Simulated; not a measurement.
CF₂ on several surfaces: where does it stick?

Plane-wave DFT, PBE+D3(BJ), scalar-relativistic PAW potentials, cutoff 420 eV, no spin-orbit coupling; no spin polarisation. One CF₂ on the relaxed slab of each surface, relaxed from 2 starts; the lowest end is kept. E_ads counts from the clean slab and the free molecule, negative is bound, no zero-point or thermal terms.

```tsv
surface	area per molecule (Å²)	slab thickness (Å)
Si (Fd-3m)(111), top plane Si closed with Cl	51	3.9
ZnO (P6_3mc)(100), top plane ZnO	34	6.6
Si₃N₄ (P6_3/m)(100), top plane Si closed with OH	44	5.4
```

**Question.** Order the surfaces by binding, and say what becomes of the molecule.

**Answer.**
```csv
surface,E_ads (eV),ends as,lowest atom over the slab (Å)
"ZnO (P6_3mc)(100), top plane ZnO",-2.25,one piece,0.97
"Si₃N₄ (P6_3/m)(100), top plane Si closed with OH",-0.38,one piece,0.34
"Si (Fd-3m)(111), top plane Si closed with Cl",-0.11,one piece,2.97
```

**Question.** What does that mean for selective growth or etching at 600 K?

**Answer.** Where it stays in one piece the residence time is τ = 10⁻¹³ s × exp(−E_ads/k_BT): ZnO (P6_3mc)(100), top plane ZnO 10^6 s, Si₃N₄ (P6_3/m)(100), top plane Si closed with OH 10^-10 s, Si (Fd-3m)(111), top plane Si closed with Cl 10^-12 s. Times of over a second mean that it doesn't desorb within a process step: it stays, reacts or is displaced. The spread of 2.14 eV between the strongest and the weakest surface is 41 k_BT, which favours ZnO (P6_3mc)(100), top plane ZnO. Selectivity in a process also hangs on barriers, coverage, defects and the groups that really cover the surface; few starts were tried, so lower ends can exist.

Slabs are thin, meshes coarse (errors of a tenth or two of an eV), and their faces ideal or simply closed, not reconstructed as in a reactor.

Cost: about 190 core-minutes for the runs cited, on Arm Neoverse V1, Intel Xeon 6975P-C (Granite Rapids) (shared hosts).